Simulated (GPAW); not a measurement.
Here is a GPAW 26.7.0 calculation.

File run.py:

```python
from ase import Atoms
from ase.filters import FrechetCellFilter
from ase.io import write
from ase.optimize import BFGS
from gpaw import GPAW, PW

atoms = Atoms(['Ru', 'V'],
              cell=[[2.99, 0.0, 0.0],
                    [0.0, 2.99, 0.0],
                    [0.0, 0.0, 2.99]],
              scaled_positions=[[0.0, 0.0, 0.0],
                                [0.5, 0.5, 0.5]],
              pbc=True)
atoms.set_initial_magnetic_moments([1.0, 2.0])

calc = GPAW(mode=PW(600),
            xc='PBE',
            kpts={'size': (7, 7, 7), 'gamma': True},
            occupations={'name': 'fermi-dirac', 'width': 0.05},
            setups={'Ru': ':d,4.0', 'V': ':d,4.0'},
            nbands=28,
            convergence={'density': 1e-05, 'forces': 0.0001},
            maxiter=150,
            txt='gpaw.txt')
atoms.calc = calc
opt = BFGS(FrechetCellFilter(atoms), trajectory='relax.traj', logfile='-')
done = opt.run(fmax=0.02, steps=60)
calc.write('gs.gpw')
write('result.traj', atoms)
print('Converged:', done)
print('Cell:', atoms.cell.cellpar().round(4))
print('Volume:', round(atoms.get_volume(), 4))
print(atoms.get_scaled_positions().round(5))
```

Potentials or basis: GPAW PAW data sets (gpaw-data 1.2.1), pw.

Launch:

```bash
$ OMP_NUM_THREADS=1 python run.py
```

(1) Predict the space group after relaxing (to 0.05 Å).

(2) Estimate the site moments.

(3) Predict the band gap on the k mesh.

(4) Predict the relaxed cell.

Results:

(1) Pm-3m (No. 221).

(2) Ru -1.99; V +2.43 μB.

(3) none (metal or under the smearing width).

(4) a = 3.164 Å, b = 3.164 Å, c = 3.164 Å, α = 90.00°, β = 90.00°, γ = 90.00°.

Caveat: each step starts from the last one's moments, so a moment once lost doesn't come back; the real-space grid changes only in steps as the cell moves; the U is typed as a test and isn't derived for this compound.

The PBE+U cell relaxation behind this (2 atoms in its input) took 4.3 min (wall time) on one thread of Arm Neoverse N1. The host was shared, so the time is rough.
